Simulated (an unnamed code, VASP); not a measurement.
Two plane-wave programs on TaS2

File INCAR:

```
  PREC = Accurate
  ENCUT = 600
  EDIFF = 1E-6
  ISMEAR = -1
  SIGMA = 0.05
  LREAL = False
  LASPH = True
  NELM = 80
  ALGO = Normal
  ISIF = 3
  LWAVE = False
  LCHARG = False
  GGA = PS
  IVDW = 13
  IBRION = 2
  NSW = 60
  EDIFFG = -0.02
```

File KPOINTS:

```
Automatic mesh
0
Gamma
  9 9 5
```

The input POSCAR:

```
TaS2
1.0
    3.3500000000      0.0000000000      0.0000000000
   -1.6750000000      2.9011851027      0.0000000000
    0.0000000000      0.0000000000      5.8600000000
Ta S
1 2
Direct
    0.0000000000      0.0000000000      0.0000000000
    0.6666666667      0.3333333333      0.7500000000
    0.3333333333      0.6666666667      0.2500000000
```

input.yaml

```yaml
crystal:
  lattice:
    - [3.35, 0.0, 0.0]
    - [-1.675, 2.9011851027, 0.0]
    - [0.0, 0.0, 5.86]
  atoms:
    - { symbol: Ta, position: [0.0, 0.0, 0.0] }
    - { symbol: S, position: [0.6666666667, 0.3333333333, 0.75] }
    - { symbol: S, position: [0.3333333333, 0.6666666667, 0.25] }
hamiltonian:
  xc: pbesol
  pseudopotentials: { kind: paw }
  dispersion: d4
kpoints:
  mp_grid: { grid: [9, 9, 5] }
scf:
  occupations: { method: fermi_dirac, width: 0.05 }
output:
  forces: true
  stress: true
relax:
  f_tol: 0.01
  max_steps: 40
  cell: { stress_tol: 0.05 }
```

Alike in both runs: task relaxation of cell and atoms; functional PBEsol; dispersion D4; k mesh 9 × 9 × 5; occupations fermi-dirac, width 0.05 eV; no spin polarisation.

```csv
,VASP,unnamed code
version,VASP 6.6.1,unnamed code
potentials or method,"VASP PAW PBE potentials, release 64 (Ta_pv, S)",unnamed-code PAW
plane-wave cutoff (eV),600,420
valence electrons in the cell,23,25
```

VASP gave:

- relaxed volume (Å³/atom): 18.07
- relaxed cell length with the largest relative difference (Å): 5.759
- energy change over the relaxation (meV/atom): -28

**Question.** What did the unnamed code give for the same quantities?

**Answer.** Relaxed volume (Å³/atom): 18.04; relaxed cell length with the largest relative difference (Å): 5.743; energy change over the relaxation (meV/atom): -28.

The two sets of potentials don't hold the same shells in valence.

Caveats: the PAW data sets were made with another functional, which shifts forces and pressure a little (VASP); the plane-wave basis is chosen anew once the cell has moved, so the energies of steps on either side of that aren't comparable (unnamed code); the PAW data sets come from PBE, with cores solved anew for the run's functional, which leaves a small shift of forces and pressure (unnamed code). The runs have no spin-orbit coupling, so splittings on Ta are missing.

How long it took:

|  | VASP | unnamed code |
| --- | --- | --- |
| wall time | not given | 15 s |
| run on | 1 core | 2 threads |
| processor | Intel Xeon 6975P-C (Granite Rapids) | Intel Xeon at 2.5 GHz (Skylake/Cascade Lake) |
| launch command | `mpirun -np 1 vasp_std > vasp.out` | `dft run input.yaml --threads 2 --pin off --max-ram 5632MiB --backend cpu --events-out ev --progress --plain --runs-dir out` |

Each run was timed once on a shared host, so it is rough. The unnamed code's time covers its whole relaxation, of 6 steps. The unnamed code was a development build. These times show the scale of the cost.
